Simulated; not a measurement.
## YTe: pressure against volume

YTe, Fm-3m, a = 6.080 Å. The structure is a COD entry; whether it is the stable form wasn't checked. The program: PBEsol, PAW, 420 eV, Γ-centred 12×12×12 mesh on 2 atoms, Gaussian smearing 0.10 eV; no spin polarisation. Symmetry fixes shape and atoms, so the cell is only scaled; pressure is positive in compression.

```tsv
V (Å³/atom)	P (GPa)
24.718	11.59
25.561	?
26.403	4.87
27.246	2.24
28.089	-0.01
28.931	-1.91
29.774	-3.54
30.898	-5.33
```

**Question.** Take V0 = 28.089 Å³/atom, count pressures from its P0 = -0.01 GPa, fit the third-order Birch–Murnaghan form to the other rows, and predict the missing pressure.

**Answer.** With the Eulerian strain f = ½[(V0/V)^(2/3) − 1] and y = (P − P0)/[3f(1 + 2f)^(5/2)], the form is the line y = B0 + 1.5 B0 (B0′ − 4) f. Rows (f, y): 0.04448, 70.2; 0.02107, 69.6; 0.01026, 69.5; -0.00975, 68.2; -0.01905, 68.1; -0.03078, 67.5. Means f = 0.002705, y = 68.850; Σ(Δf)² = 0.003889, ΣΔfΔy = 0.1447; the slope is their ratio. y = 68.75 + 37.21 f GPa, so B0 = 68.8 GPa and B0′ = 4 + 2 × (37.21)/(3 × 68.75) = 4.36. At V = 25.561, f = 0.03245, y = 69.96 and P = 7.96 GPa. The run gave 7.96 GPa, the same to the digits shown.

Wall-clock times with 2 atoms in the input, where recorded: PBEsol single point (7 runs), 3 to 4 s each; PBEsol cell relaxation, 15 s. They ran on one thread of Arm Neoverse V2. This isn't a like-for-like benchmark. The hosts were shared, and the program was a development build.
